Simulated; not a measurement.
Input and command of a plane-wave DFT calculation:

```yaml
crystal:
  lattice:
    - [2.8266712774, 1.6319794229, 10.3895621858]
    - [-2.8266712774, 1.6319794229, 10.3895621858]
    - [0.0, -3.2639588458, 10.3895621858]
  atoms:
    - { symbol: Zr, position: [0.5, 0.83973998, 0.16026002] }
    - { symbol: Zr, position: [0.16026002, 0.5, 0.83973998] }
    - { symbol: Zr, position: [0.4153646, 0.07597381, 0.75786372] }
    - { symbol: Zr, position: [0.0, 0.34210396, 0.65789604] }
    - { symbol: Zr, position: [0.34210396, 0.65789604, 0.0] }
    - { symbol: Zr, position: [0.24213628, 0.92402619, 0.5846354] }
    - { symbol: Zr, position: [0.65789604, 0.0, 0.34210396] }
    - { symbol: Zr, position: [0.92402619, 0.5846354, 0.24213628] }
    - { symbol: Zr, position: [0.75786372, 0.4153646, 0.07597381] }
    - { symbol: Zr, position: [0.83973998, 0.16026002, 0.5] }
    - { symbol: Zr, position: [0.5846354, 0.24213628, 0.92402619] }
    - { symbol: Zr, position: [0.07597381, 0.75786372, 0.4153646] }
    - { symbol: O, position: [0.29153729, 0.29153729, 0.29153729] }
    - { symbol: O, position: [0.12518051, 0.12518051, 0.12518051] }
    - { symbol: O, position: [0.70846271, 0.70846271, 0.70846271] }
    - { symbol: O, position: [0.87481949, 0.87481949, 0.87481949] }
basis:
  ecutwfc: 500
kpoints:
  mp_grid: { grid: [6, 6, 6] }
hamiltonian:
  xc: r2scan
scf:
  occupations: { method: gaussian, width: 0.1 }
output:
  forces: true
  stress: true
  eigenvalues: true
```

```bash
dft run input.yaml --threads 4 --pin off --max-ram 10240MiB --backend cpu --events-out ev --progress --plain --runs-dir out
```

Processor: Intel(R) Xeon(R) Processor @ 2.50GHz (Skylake/Cascade Lake), 4 threads, on a host shared with other jobs.

Q: Estimate time, memory and problem size.

A: About 82 s on 4 threads of Intel(R) Xeon(R) Processor @ 2.50GHz (Skylake/Cascade Lake) (shared host), peak memory 2 GiB. It solves 101 bands at 32 k points (the mesh reduced by symmetry) with about 7327 plane waves, in 9 SCF iterations.
